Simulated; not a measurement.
# ScPt under pressure: fit and missing row

ScPt, Pm-3m, a = 3.303 Å. The structure is a COD entry; whether it is the stable form wasn't checked. The program: PBE, PAW, 420 eV, Γ-centred 14×14×14 mesh on 2 atoms, Gaussian smearing 0.10 eV; no spin polarisation. Cell and atoms are relaxed at each pressure, and no other structure is tried, so the rows at high pressure may lie past a change of phase.

```
V (Å³/atom) P (GPa)
          ?    90.02
     14.411    49.95
     15.744    24.99
     16.738    12.00
     17.532     4.05
     17.895     1.00
     18.024    -0.01
     18.156    -1.00
```

Task: Take V0 = 18.024 Å³/atom, count pressures from its P0 = -0.01 GPa, fit the third-order Birch–Murnaghan form to the other rows, and predict the missing volume.

Result: With the Eulerian strain f = ½[(V0/V)^(2/3) − 1] and y = (P − P0)/[3f(1 + 2f)^(5/2)], the form is the line y = B0 + 1.5 B0 (B0′ − 4) f. Rows (f, y): 0.08042, 142.6; 0.04718, 141.0; 0.02529, 139.9; 0.00931, 138.8; 0.00240, 138.6; -0.00243, 137.5. Means f = 0.02703, y = 139.73; Σ(Δf)² = 0.005048, ΣΔfΔy = 0.2885; the slope is their ratio. y = 138.2 + 57.16 f GPa, so B0 = 138.2 GPa and B0′ = 4 + 2 × (57.16)/(3 × 138.2) = 4.28. P = 90.02 GPa is met at f = 0.12054 (y = 145.09), so V = V0 (1 + 2f)^(−3/2) = 13.036 Å³/atom. The run gave 13.002 Å³/atom, so the fit is 0.034 Å³/atom too high, 0.66 % of the span of the series, against an rms of 0.001 Å³/atom on the fitted rows. The row lies outside the fitted range. The points of y bend away from a line: a fourth-order term fitted to them gives P = 90.19 GPa at this row's volume (the line 91.27, the run 90.02).

Spin–orbit coupling is left out, which can shift energies with elements as heavy as these.

Cost: 8 of the runs behind this (inputs of 2 atoms) took 6 to 32 s of wall time each (median 11 s), on one thread of Intel Xeon Platinum 8375C (Ice Lake), where recorded. Of these: PBE cell relaxation, 32 s. Launch command of the longest: `dft run input.yaml --threads 1 --pin off --max-ram 2560MiB --backend cpu --events-out ev --progress --plain --runs-dir out`. Some hosts were shared, so the times are rough. The program was a development build.
